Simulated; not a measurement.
# Compressing AlV

These are results of an electronic-structure code, DFT PBE, scalar-relativistic, plane waves, PAW, not measurements. Settings: 420 eV cutoff, 16×16×10 k-mesh, Gaussian smearing of 0.10 eV, no spin polarisation.

The relaxed crystal:

```yaml
crystal:
  lattice:
    - [1.77287, -1.97641, 0.00000]
    - [1.77287, 1.97641, 0.00000]
    - [0.00000, 0.00000, 4.06524]
  atoms:
    - { symbol: Al, position: [0.00000, 0.00000, 0.00000] }
    - { symbol: V, position: [0.50000, 0.50000, 0.50000] }
```

Cell and atoms are relaxed at each pressure within the symmetry of the start, at zero temperature, so transitions that lower the symmetry aren't seen. The k-mesh given is that at zero pressure and may differ at others. a, b and c are the lengths of the cell vectors above.

```csv
P (GPa),V (Å³/atom),V/V0,a (Å),b (Å),c (Å)
-2,14.45,1.015,2.668,2.668,4.084
0,14.24,1.000,2.655,2.655,4.065
2,14.05,0.987,2.643,2.643,4.049
5,13.79,0.968,2.626,2.626,4.024
10,13.40,0.941,2.601,2.601,3.989
20,12.74,0.895,2.557,2.557,3.929
40,11.78,0.827,2.489,2.489,3.832
```

Task: What bulk modulus and pressure derivative fit these points?

Result: A third-order Birch–Murnaghan fit gives B0 = 144 GPa and B0' = 4.0.

Task: Which cell vector or vectors give way most up to 40 GPa?

Result: a and b: the changes are a -6.2 %, b -6.2 %, c -5.7 %.

Cost: 7 of the runs behind this (inputs of 2 atoms) took 15 to 21 s of wall time each (median 16 s), on 1 to 2 threads of Intel Xeon Platinum 8375C (Ice Lake), where recorded. Of these: PBE cell relaxation, 18 s on 2 threads. Some hosts were shared, so the times are rough. The program was a development build.
